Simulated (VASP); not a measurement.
# Si3N4 (P31c) in VASP: electric field gradients with PBE

Aim: the electric field gradients of Si3N4 with PBE.

Program: VASP 6.6.1. These are calculated values, not measurements. Logs are shortened: lines on timing, memory, paths and dates and some standing lists are left out, and cuts for length are marked.

## Step 1: The structure

Symmetry: P31c, No. 159, trigonal system. The conventional cell has a = 7.791 Å, b = 7.791 Å, c = 5.649 Å, α = 90.00°, β = 90.00°, γ = 120.00°. Si (site symmetry 1) has 4 N at 1.70 to 1.85 Å as nearest neighbours. Si (site symmetry 1) is surrounded by 4 N at 1.62 to 1.86 Å. Around N (site symmetry 3) lie 3 Si at 1.62 Å. Around N (site symmetry 3) lie 3 Si at 1.75 Å. N (site symmetry 1) is surrounded by 3 Si at 1.70 to 1.76 Å. Around N (site symmetry 1) lie 3 Si at 1.73 to 1.86 Å.

Measurements of this composition are mostly on another form, of space group No. 176.

## Step 2: Electric field gradients, PBE

Contents of INCAR:

```
PREC = Accurate
ENCUT = 520
EDIFF = 1E-8
ISMEAR = -1
SIGMA = 0.02
LREAL = Auto
LASPH = True
NELM = 100
ALGO = Fast
ISIF = 2
LWAVE = False
LCHARG = False
GGA = PE
LEFG = True
NBANDS = 84
```

Contents of KPOINTS:

```
Automatic mesh
0
Gamma
  4 4 5
```

Contents of POSCAR:

```
Si3N4
1.0
    7.7910000000      0.0000000000      0.0000000000
   -3.8955000000      6.7472039209      0.0000000000
    0.0000000000      0.0000000000      5.6492000000
Si N
12 16
Direct
    0.0801000000      0.5050000000      0.6799000000
    0.4950000000      0.5751000000      0.6799000000
    0.4249000000      0.9199000000      0.6799000000
    0.5050000000      0.0801000000      0.1799000000
    0.5751000000      0.4950000000      0.1799000000
    0.9199000000      0.4249000000      0.1799000000
    0.2350000000      0.1496000000      0.4584000000
    0.8504000000      0.0854000000      0.4584000000
    0.9146000000      0.7650000000      0.4584000000
    0.1496000000      0.2350000000      0.9584000000
    0.0854000000      0.8504000000      0.9584000000
    0.7650000000      0.9146000000      0.9584000000
    0.0000000000      0.0000000000      0.5000000000
    0.0000000000      0.0000000000      0.0000000000
    0.3333333333      0.6666666667      0.6346000000
    0.6666666667      0.3333333333      0.1346000000
    0.6550000000      0.6117000000      0.4552000000
    0.3883000000      0.0433000000      0.4552000000
    0.9567000000      0.3450000000      0.4552000000
    0.6117000000      0.6550000000      0.9552000000
    0.0433000000      0.3883000000      0.9552000000
    0.3450000000      0.9567000000      0.9552000000
    0.3166000000      0.3084000000      0.7270000000
    0.6916000000      0.0082000000      0.7270000000
    0.9918000000      0.6834000000      0.7270000000
    0.3084000000      0.3166000000      0.2270000000
    0.0082000000      0.6916000000      0.2270000000
    0.6834000000      0.9918000000      0.2270000000
```

Potentials or basis: VASP PAW PBE potentials, release 64 (Si, N).

Started as:

```bash
$ cat potpaw_PBE.64/Si/POTCAR potpaw_PBE.64/N/POTCAR > POTCAR
$ mpirun -np 1 vasp_std > vasp.out
```

OUTCAR:

```text
PREC = Accurate
   ENCUT = 520
   EDIFF = 1E-8
   ISMEAR = -1
   LREAL = Auto
   LASPH = True
   NELM = 100
   ISIF = 2
   GGA = PE

 ion  position               nearest neighbor table
   1  0.080  0.505  0.680-  19 1.70  15 1.75  21 1.75  25 1.85  10 2.89   2 3.00   3 3.00   6 3.02
                             6 3.02   8 3.10  11 3.10
   2  0.495  0.575  0.680-  17 1.70  15 1.75  20 1.75  23 1.85  12 2.89   1 3.00   3 3.00   5 3.02
                             5 3.02   9 3.10  10 3.10
   3  0.425  0.920  0.680-  18 1.70  15 1.75  22 1.75  24 1.85  11 2.89   2 3.00   1 3.00   4 3.02
                             4 3.02   7 3.10  12 3.10
   4  0.505  0.080  0.180-  22 1.70  16 1.75  18 1.75  28 1.85   7 2.89   6 3.00   5 3.00   3 3.02
                             3 3.02  11 3.10   8 3.10
   5  0.575  0.495  0.180-  20 1.70  16 1.75  17 1.75  26 1.85   9 2.89   6 3.00   4 3.00   2 3.02
                             2 3.02  12 3.10   7 3.10
   6  0.920  0.425  0.180-  21 1.70  16 1.75  19 1.75  27 1.85   8 2.89   5 3.00   4 3.00   1 3.02
                             1 3.02  10 3.10   9 3.10
   7  0.235  0.150  0.458-  13 1.62  26 1.73  18 1.76  23 1.86   8 2.78   9 2.78   4 2.89  10 3.05
                            10 3.05   3 3.10   5 3.10
   8  0.850  0.085  0.458-  13 1.62  28 1.73  19 1.76  24 1.86   7 2.78   9 2.78   6 2.89  12 3.05
                            12 3.05   1 3.10   4 3.10
   9  0.915  0.765  0.458-  13 1.62  27 1.73  17 1.76  25 1.86   8 2.78   7 2.78   5 2.89  11 3.05
[... 9 lines left out ...]
  15  0.333  0.667  0.635-   3 1.75   1 1.75   2 1.75
  16  0.667  0.333  0.135-   6 1.75   4 1.75   5 1.75
  17  0.655  0.612  0.455-   2 1.70   5 1.75   9 1.76
  18  0.388  0.043  0.455-   3 1.70   4 1.75   7 1.76
[... 8 lines left out ...]
  27  0.008  0.692  0.227-   9 1.73   6 1.85  11 1.86
  28  0.683  0.992  0.227-   8 1.73   4 1.85  12 1.86

  LATTYP: Found a hexagonal cell.
 ALAT       =     7.7910000000
 C/A-ratio  =     0.7250930561

  Lattice vectors:

 A1 = (   7.7910000000,   0.0000000000,   0.0000000000)
 A2 = (  -3.8955000000,   6.7472039209,   0.0000000000)
 A3 = (   0.0000000000,   0.0000000000,   5.6492000000)

Analysis of symmetry for initial positions (statically):
=====================================================================
 Subroutine PRICEL returns:
 Original cell was already a primitive cell.

 Routine SETGRP: Setting up the symmetry group for a
 hexagonal supercell.

 Subroutine GETGRP returns: Found  6 space group operations
 (whereof  3 operations were pure point group operations)
 out of a pool of 24 trial point group operations.

The static configuration has the point symmetry C_3 .
 The point group associated with its full space group is C_3v.

Analysis of symmetry for dynamics (positions and initial velocities):
=====================================================================
 Subroutine PRICEL returns:
 Original cell was already a primitive cell.

 Routine SETGRP: Setting up the symmetry group for a
 hexagonal supercell.

 Subroutine GETGRP returns: Found  6 space group operations
 (whereof  3 operations were pure point group operations)
 out of a pool of 24 trial point group operations.

The dynamic configuration has the point symmetry C_3 .
 The point group associated with its full space group is C_3v.

 Subroutine INISYM returns: Found  6 space group operations
 (whereof  3 operations are pure point group operations),
 and found     1 'primitive' translations

----------------------------------------------------------------------------------------

                                     Primitive cell

  volume of cell :     296.9641

  direct lattice vectors                    reciprocal lattice vectors
     7.791000000  0.000000000  0.000000000     0.128353228  0.074104771  0.000000000
    -3.895500000  6.747203921  0.000000000     0.000000000  0.148209542  0.000000000
     0.000000000  0.000000000  5.649200000     0.000000000  0.000000000  0.177016215

  length of vectors
     7.791000000  7.791000000  5.649200000     0.148209542  0.148209542  0.177016215

  position of ions in fractional coordinates (direct lattice)
     0.080100000  0.505000000  0.679900000
     0.495000000  0.575100000  0.679900000
     0.424900000  0.919900000  0.679900000
     0.505000000  0.080100000  0.179900000
     0.575100000  0.495000000  0.179900000
     0.919900000  0.424900000  0.179900000
[... 20 lines left out ...]
     0.008200000  0.691600000  0.227000000
     0.683400000  0.991800000  0.227000000
[... 108 lines left out ...]
   EFERMI_NEDOS =   21; number of points for ismear=-14 and -15
   IALGO  =     68    algorithm
   IMIX   =      4    mixing-type and parameters
     AMIX     =   0.40;   BMIX     =  1.00
     AMIX_MAG =   1.60;   BMIX_MAG =  1.00
  volume/ion in A,a.u.               =      10.61        71.57
  Fermi-wavevector in a.u.,A,eV,Ry     =   1.236641  2.336912 20.807116  1.529280
  Thomas-Fermi vector in A             =   2.371241
   LORBIT       =      0    0 simple, 1 ext, 2 COOP (PROOUT), +10 PAW based schemes
   GGA     = PE    functional components
   LHFCALC =     F    Hartree Fock is set to
   AEXX    =    0.0000 exact exchange contribution
   IVDW    =     0    specifies the selected vdW correction
   LEPSILON=     F    determine dielectric tensor
   LRPA    =     F    only Hartree local field effects (RPA)
 non-spin polarized calculation
 RMM-DIIS sequential band-by-band and
  energy-cutoff  :      520.00
  volume of cell :      296.96
 maximum number of plane-waves:      8025
 NGX is ok and might be reduce to    60
   NGX = 29   NGY = 29   NGZ = 21

 number of electron     127.9999992 magnetization

 Free energy of the ion-electron system (eV)
  ---------------------------------------------------
  ext. energy  EPLUGINS =         0.00000000
  ---------------------------------------------------
  free energy    TOTEN  =      -224.98670670 eV

  energy without entropy =     -224.98670670  energy(sigma->0) =     -224.98670670

 E-fermi :   6.6365     XC(G=0): -10.7240

 val. band max:        6.2269486804   @ k =   0.0000   0.0000   0.0000
 cond. band min:      10.2159130846   @ k =   0.0000   0.0000   0.0000
 fundamental gap:      3.9889644042
 Fermi energy:         6.6365115463

 k-point     1 :       0.0000    0.0000    0.0000
  band No.  band energies     occupation
      1     -12.4375      2.00000
      2     -11.1532      2.00000
      3     -10.5241      2.00000
      4      -9.8532      2.00000
      5      -9.8532      2.00000
      6      -9.4040      2.00000
[... 1095 lines left out ...]
     75      12.9453      0.00000
     76      13.1962      0.00000
 [bands above 76 left out]

------------------------ aborting loop because EDIFF is reached ----------------------------------------

  FORCE on cell =-STRESS in cart. coord.  units (eV):
  Direction    XX          YY          ZZ          XY          YZ          ZX
  --------------------------------------------------------------------------------------
  -------------------------------------------------------------------------------------
  Total        7.9015695      7.9015695      0.7055401      0.0000000      0.0000000      0.0000000
  in kB       42.6304537     42.6304537      3.8065213      0.0000000      0.0000000      0.0000000
  external PRESSURE =      29.6891429 kB  Pullay stress =       0.0000000 kB

 VOLUME and BASIS-vectors are now :
 -----------------------------------------------------------------------------
  energy-cutoff  :      520.00
  volume of cell :      296.96
      direct lattice vectors                 reciprocal lattice vectors
     7.791000000  0.000000000  0.000000000     0.128353228  0.074104771  0.000000000
    -3.895500000  6.747203921  0.000000000     0.000000000  0.148209542  0.000000000
     0.000000000  0.000000000  5.649200000     0.000000000  0.000000000  0.177016215

 POSITION                                       TOTAL-FORCE (eV/Angst)
 -----------------------------------------------------------------------------------
     -1.34317      3.40734      3.84089        -0.854964      2.171334      0.804012
      1.61624      3.88032      3.84089        -1.452949     -1.826087      0.804012
     -0.27307      6.20675      3.84089         2.307913     -0.345247      0.804012
      3.62243      0.54045      1.01629         2.307913      0.345247      0.804012
      2.55233      3.33987      1.01629        -0.854964     -2.171334      0.804012
      5.51174      2.86689      1.01629        -1.452949      1.826087      0.804012
[... 20 lines left out ...]
     -2.63024      4.66637      1.28237        -0.621204      0.085463     -1.580507
      1.46081      6.69188      1.28237         0.384615      0.495247     -1.580507
 -----------------------------------------------------------------------------------
    total drift:                               -0.000001     -0.000001     -0.003295

  FREE ENERGIE OF THE ION-ELECTRON SYSTEM (eV)
  ---------------------------------------------------
  free  energy   TOTEN  =      -224.9867066992 eV

  energy  without entropy=     -224.9867066992  energy(sigma->0) =     -224.98670670

 Electric field gradients (V/A^2)
---------------------------------------------------------------------
 ion       V_xx      V_yy      V_zz      V_xy      V_xz      V_yz
---------------------------------------------------------------------
   1      18.852    -3.877   -14.975   -28.372    -3.148   -12.033
   2     -22.766    37.741   -14.975     4.344    11.995     3.290
   3      26.376   -11.401   -14.975    24.028    -8.847     8.743
   4      26.376   -11.401   -14.975   -24.028    -8.847    -8.743
   5      18.852    -3.877   -14.975    28.372    -3.148    12.033
   6     -22.766    37.741   -14.975    -4.344    11.995    -3.290
[... 20 lines left out ...]
  27     -24.234    20.106     4.128   -22.495   -21.508    -5.725
  28      28.502   -32.630     4.128    -7.954     5.796    21.489
---------------------------------------------------------------------

 Electric field gradients after diagonalization (V/A^2)
 (convention: |V_zz| > |V_xx| > |V_yy|)
----------------------------------------------------------------------
 ion       V_xx      V_yy      V_zz     asymmetry (V_yy - V_xx)/ V_zz
----------------------------------------------------------------------
   1     -31.518    -6.867    38.386       0.642
   2     -31.518    -6.867    38.386       0.642
   3     -31.518    -6.867    38.386       0.642
   4     -31.518    -6.867    38.386       0.642
   5     -31.518    -6.867    38.386       0.642
   6     -31.518    -6.867    38.386       0.642
[... 20 lines left out ...]
  27      30.020    13.796   -43.816       0.370
  28      30.020    13.796   -43.816       0.370
----------------------------------------------------------------------

           NMR quadrupolar parameters

 Cq : quadrupolar parameter    Cq=e*Q*V_zz/h
 eta: asymmetry parameters     (V_yy - V_xx)/ V_zz
 Q  : nuclear electric quadrupole moment in mb (millibarn)
----------------------------------------------------------------------
 ion       Cq(MHz)       eta       Q (mb)
----------------------------------------------------------------------
   1       0.093       0.642       1.000
   2       0.093       0.642       1.000
   3       0.093       0.642       1.000
   4       0.093       0.642       1.000
   5       0.093       0.642       1.000
   6       0.093       0.642       1.000
[... 20 lines left out ...]
  27      -0.106       0.370       1.000
  28      -0.106       0.370       1.000
----------------------------------------------------------------------
```

It took 8.8 min on 1 thread of Intel Xeon Platinum 8488C (Sapphire Rapids), shared host; peak memory 0.48 GiB.

What came out:

```
Free energy            : -224.9867 eV
Pressure               : 3.0 GPa
Largest force          : 7.087 eV/Å
Band gap on the k mesh : 3.99 eV, direct
```

Forces on the atoms (eV/Å):
```
Si  -0.855  2.171  0.804
Si  -1.453 -1.826  0.804
Si   2.308 -0.345  0.804
Si   2.308  0.345  0.804
Si  -0.855 -2.171  0.804
Si  -1.453  1.826  0.804
Si   4.509  5.230  1.597
Si  -6.784  1.290  1.597
Si   2.275 -6.520  1.597
Si   2.275  6.520  1.597
Si   4.509 -5.230  1.597
Si  -6.784 -1.290  1.597
N    0.000  0.000 -0.174
N    0.000  0.000 -0.174
N    0.000  0.000 -0.118
N    0.000  0.000 -0.118
N    0.567  0.813 -0.723
N   -0.987  0.085 -0.723
N    0.420 -0.898 -0.723
N    0.420  0.898 -0.723
N    0.567 -0.813 -0.723
N   -0.987 -0.085 -0.723
N   -0.621 -0.085 -1.581
N    0.385 -0.495 -1.581
N    0.237  0.581 -1.581
N    0.237 -0.581 -1.581
N   -0.621  0.085 -1.581
N    0.385  0.495 -1.581
```

Stress tensor (GPa, compression positive):
```
4.26 0.00 0.00
0.00 4.26 0.00
0.00 0.00 0.38
```

Electric field gradients, principal values (V/Å²):
```tsv
atom	Vxx	Vyy	Vzz
1 Si	-6.867	-31.518	38.386
2 Si	-6.867	-31.518	38.386
3 Si	-6.867	-31.518	38.386
4 Si	-6.867	-31.518	38.386
5 Si	-6.867	-31.518	38.386
6 Si	-6.867	-31.518	38.386
7 Si	3.424	37.545	-40.968
8 Si	3.423	37.545	-40.968
9 Si	3.423	37.545	-40.968
10 Si	3.424	37.545	-40.968
11 Si	3.423	37.545	-40.968
12 Si	3.423	37.545	-40.968
13 N	13.259	13.260	-26.518
14 N	13.259	13.260	-26.518
15 N	22.507	22.508	-45.015
16 N	22.507	22.508	-45.015
17 N	20.724	26.553	-47.277
18 N	20.725	26.554	-47.278
19 N	20.725	26.553	-47.278
20 N	20.724	26.553	-47.277
21 N	20.725	26.554	-47.278
22 N	20.725	26.553	-47.278
23 N	13.796	30.019	-43.815
24 N	13.796	30.020	-43.816
25 N	13.796	30.020	-43.816
26 N	13.796	30.019	-43.815
27 N	13.796	30.020	-43.816
28 N	13.796	30.020	-43.816
```

Caveat: an odd mesh through Γ misses points on the zone boundary, where band edges often lie; forces of over 1 eV/Å show positions far from the minimum, so gaps and moduli don't describe the material at rest.
